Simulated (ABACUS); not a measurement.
TiSe2: equation of state with LDA

TiSe2:

```
Se Ti
1.0
     3.53600    0.00000    0.00000
    -1.76800    3.06227    0.00000
     0.00000    0.00000    6.00400
Se Ti
2 1
Cartesian
  1.7680 1.0208 4.4718
  0.0000 2.0415 1.5322
  0.0000 0.0000 0.0000
```

```yaml
Program: ABACUS 3.10.1
Task: equation of state
Functional: LDA
Potentials_or_basis: PseudoDojo NC SR 0.4.1 LDA stringent
Cutoff: 1429 eV
Density_cutoff: 5714 eV
Basis: plane waves
k_mesh: 7 × 7 × 4
Occupations: fermi-dirac, width 0.05 eV
Spin: no spin polarisation
```

- Equilibrium volume: 20.48 Å³/atom
- Bulk modulus at fixed shape and positions: 94 GPa
- Pressure derivative of the bulk modulus: 4.1 (rough: it moves with the points fitted)

Energy against volume, from the lowest point:
```csv
volume (Å³/atom),energy (meV/atom)
20.371,0.00
21.237,7.54
22.104,32.96
22.971,72.80
```

All runs of the series together: 2.1 min on 4 threads of Intel(R) Xeon(R) Platinum 8488C (Sapphire Rapids), on a shared host.

Caveat: the cell was scaled at fixed shape and fractional positions, which overstates the stiffness of a crystal with free parameters, most of all of layers and chains.
